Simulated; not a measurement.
The system is Sn2Ir.

```xyz
3
Lattice="0.0000 3.1690 3.1690 3.1690 0.0000 3.1690 3.1690 3.1690 0.0000" Properties=species:S:1:pos:R:3 pbc="T T T"
Ir    0.0000    0.0000    0.0000
Sn    4.7535    4.7535    4.7535
Sn    1.5845    1.5845    1.5845
```

* Program: an electronic-structure code
* Task: single point
* Functional: PBE
* Potentials or basis: all-electron LAPW, scalar-relativistic
* Cutoff: 273 eV (chosen from the basis error)
* Basis error allowed: 0.001 eV/atom
* k mesh: 7 × 7 × 7
* Occupations: fermi-dirac, width 0.05 eV
* Spin: no spin polarisation

On this cell: pressure 5.3 GPa; largest force zero by symmetry; band gap on the k mesh none (metal or under the smearing width).

The same run follows on a disturbed copy (atoms moved at random, drawn with an rms of 0.05 Å):

```
CELL_PARAMETERS angstrom
0.00000 3.16900 3.16900
3.16900 0.00000 3.16900
3.16900 3.16900 0.00000
ATOMIC_POSITIONS crystal
Ir 0.98567 0.01274 0.99549
Sn 0.75928 0.74769 0.73620
Sn 0.24717 0.25754 0.24594
```

Problem. What does the disturbed cell give?

Solution. The energy (extrapolated to zero smearing) moves by +10.4 meV/atom; pressure 5.6 GPa; largest force 0.588 eV/Å; band gap on the k mesh none (metal or under the smearing width).

Forces in eV/Å, atoms in the order of the input:
```
Ir  -0.411  0.349  0.163
Sn   0.548 -0.196 -0.085
Sn  -0.137 -0.153 -0.078
```

Stress tensor (GPa, compression positive):
```
 5.67 -0.08  0.03
-0.08  5.48 -1.06
 0.03 -1.06  5.52
```

Of two timed runs behind this (PBE single point; inputs of 3 atoms), the shorter took 6.5 s of wall time and the longer 81 s, on 2 threads of Intel Xeon Platinum 8488C (Sapphire Rapids). Launch command: `dft run input.yaml --threads 2 --pin off --max-ram 6144MiB --backend cpu --events-out ev --progress --plain --runs-dir out`. The hosts were shared, and the program was a development build.
